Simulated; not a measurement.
input.yaml for TlI

```yaml
crystal:
  lattice:
    - [4.198, 0.0, 0.0]
    - [0.0, 4.198, 0.0]
    - [0.0, 0.0, 4.198]
  atoms:
    - { symbol: Tl, position: [0.0, 0.0, 0.0] }
    - { symbol: I, position: [0.5, 0.5, 0.5] }
basis:
  ecutwfc: 420
kpoints:
  mp_grid: { grid: [1, 1, 1] }
hamiltonian:
  xc: pbe
scf:
  occupations: { method: tetrahedron_uncorrected }
  mixing: { preconditioner: ldos }
  max_iter: 58
output:
  forces: true
  stress: true
  eigenvalues: true
```

Command:

```bash
dft run input.yaml --threads 1 --pin off --max-ram 1331MiB --backend cpu --events-out ev --progress --plain --runs-dir out
```

From the log (HF is the Harris–Foulkes energy, dr2 the density residual in eV):

```text
Warning: scf.occupations.method: one k-point leaves the tetrahedra no width, so the bands are filled by fermi_dirac at 0.0002 eV. In a gap the Fermi level, from which typed energy windows count, stands in the middle, and a product that sums over its own mesh keeps the tetrahedra and counts from the valence top. Type a smearing to choose the width, or fixed for an insulator
Pseudopotential: Tl, paw, valence charge 13, recommended cutoff 420 eV (normal)
Pseudopotential: I, paw, valence charge 17, recommended cutoff 420 eV (normal)
Crystal: 2 atoms, lattice volume = 73.982 Å³
Basis set: ecut = 420 eV, 1419 PW (Γ), exchange–correlation on 60×60×60 points (8 copies of the dense FFT grid, shifted against one another)
Bands: 19, of which v1, the nominal top of the filled ones, is band 15 counted from 1 (14 counted from 0)
Symmetry: 48 space group operations
Space group: Pm-3m (ITA 221), of the structure as read, at distance tolerance 4.2e-5 Å
k-points: 1
Initial density: superposition of atomic densities, corrected by the library's trained network
SCF iter   1: HF=-18957.181344 eV  Δρ=1.45e-2  dr2=2.41e-1
SCF iter   2: HF=-18957.371445 eV  Δρ=1.46e-2  dr2=4.39e-1
SCF iter   3: HF=-18957.221258 eV  Δρ=1.72e-3  dr2=2.28e-3
SCF iter   4: HF=-18957.223413 eV  Δρ=1.74e-4  dr2=1.68e-5
SCF iter   5: HF=-18957.223506 eV  Δρ=4.44e-5  dr2=1.48e-6
SCF iter   6: HF=-18957.223506 eV  Δρ=1.37e-5  dr2=1.04e-7
SCF iter   7: F=-18957.223506 eV  HF=-18957.223506 eV  Δρ=2.95e-6  dr2=2.57e-9
SCF 1 converged in 7 iterations: F = -18957.223506 eV  dr2 = 2.57e-9
SCF converged after 7 iterations
Free energy (F): -18957.223506 eV
E sigma→0 (E₀):  -18957.223506 eV
Fermi energy:    8.862958 eV
--- Forces (eV/Å), atoms counted from 1 ---
  atom   1  Tl     0.00000000     0.00000000     0.00000000
  atom   2  I      0.00000000     0.00000000     0.00000000
--- Stress (GPa, compression-positive) ---
        3.263097       0.000000       0.000000
        0.000000       3.263097       0.000000
       -0.000000       0.000000       3.263097
  P = ⅓ Tr σ = 3.2631 GPa (32.631 kbar)
```

The inputs are trials, many of them unsound on purpose. Their numbers show the effect of the settings and aren't properties of the material.

Timing: of two timed runs behind this (PBE single point; inputs of 2 atoms), the shorter needed 1.3 s of wall time and the longer 2.4 s, on one thread (processor not recorded). The program was a development build.
